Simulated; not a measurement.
Zone-centre phonons of SnS at 12 GPa: input and output

These are results of an electronic-structure code, DFT LDA, scalar-relativistic, plane waves, PAW, not measurements.

Launched with:
```bash
dft run input.yaml --threads 1 --pin off --max-ram 3072MiB --backend cpu --events-out ev --progress --plain --runs-dir out
```

Input (bare energies are in eV):
```yaml
crystal:
  lattice:
    - [0.0, 2.7168922128, 2.7168922128]
    - [2.7168922128, 0.0, 2.7168922128]
    - [2.7168922128, 2.7168922128, 0.0]
  atoms:
    - { symbol: Sn, position: [0.5, 0.5, 0.5] }
    - { symbol: S, position: [0.0, 0.0, 0.0] }
basis:
  ecutwfc: 420
kpoints:
  mp_grid: { grid: [12, 12, 12] }
hamiltonian:
  xc: lda
scf:
  occupations: { method: fixed }
output:
  eigenvalues: true
phonons:
  method: dfpt
  eigenvectors: true
```

Results section of the output:
```
--- Phonons (Γ-DFPT): 2 representative perturbations + reference, on 163 of 1728 k-points (Σ response iterations 6) ---
  k mesh reduced under 8 symmetry operations, with k and −k counted as one. Each operation leaves every solved perturbation unchanged. A smaller set is not used because it would not reduce the number of displacements ...
  ASR residual: 2.609e-4 → 0.000e0 eV/Å²; symmetrization residual: 4.975e-6 eV/Å²
  ASR residual per site (eV/Å²): 2.61e-4 6.52e-5
  Γ frequencies (cm⁻¹): 0.00 0.00 0.00 147.33 147.33 147.33
  non-analytic LO–TO correction: not included (Born effective charges unavailable; polar crystals: no LO–TO splitting at Γ)
```

It took 20 s on 1 thread of Arm Neoverse V2, with other jobs on the host, peak memory 0.56 GiB.

Spin–orbit coupling is left out, which matters for heavy elements. Other phases may be more stable at this pressure. The bands were filled as in an insulator; under compression the gap may have closed between mesh points.

This rock-salt form isn't the usual stable structure of the compound at low pressure.